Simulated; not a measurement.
Slab: P, a slab with vacuum.

```
P
1.0
     3.28373    0.00000    0.00000
     0.00000   34.85703    0.00000
     0.00000    0.00000    4.63208
P
4
Direct
  0.50000 0.97026 0.90785
  0.50000 0.02974 0.09215
  0.00000 0.02974 0.40785
  0.00000 0.97026 0.59215
```

Base run:

```yaml
Program: an electronic-structure code
Functional: PBEsol
Potentials_or_basis: all-electron LAPW, scalar-relativistic
Cutoff: 224 eV (chosen from the basis error)
Basis_error_allowed: 0.002 eV/atom
k_mesh: 8 × 1 × 6
Occupations: fermi-dirac, width 0.05 eV
Spin: no spin polarisation
```

Its results: band gap on the k mesh 0.89 eV, direct; largest force 0.269 eV/Å.

Task: The run is repeated on the same cell with these changes: functional from PBEsol to r2SCAN. What comes out?

Result: Band gap on the k mesh 1.11 eV, direct; largest force 0.104 eV/Å.

r2SCAN gives the wider gap, since meta-GGAs in the generalised Kohn-Sham scheme recover part of the derivative discontinuity.

Wall-clock times with 4 atoms in the input: PBEsol band structure, 48 s; r2SCAN band structure, 53 s. They ran on 2 threads of Intel Xeon Platinum 8375C (Ice Lake). This isn't a like-for-like benchmark. The hosts were shared, and the program was a development build.
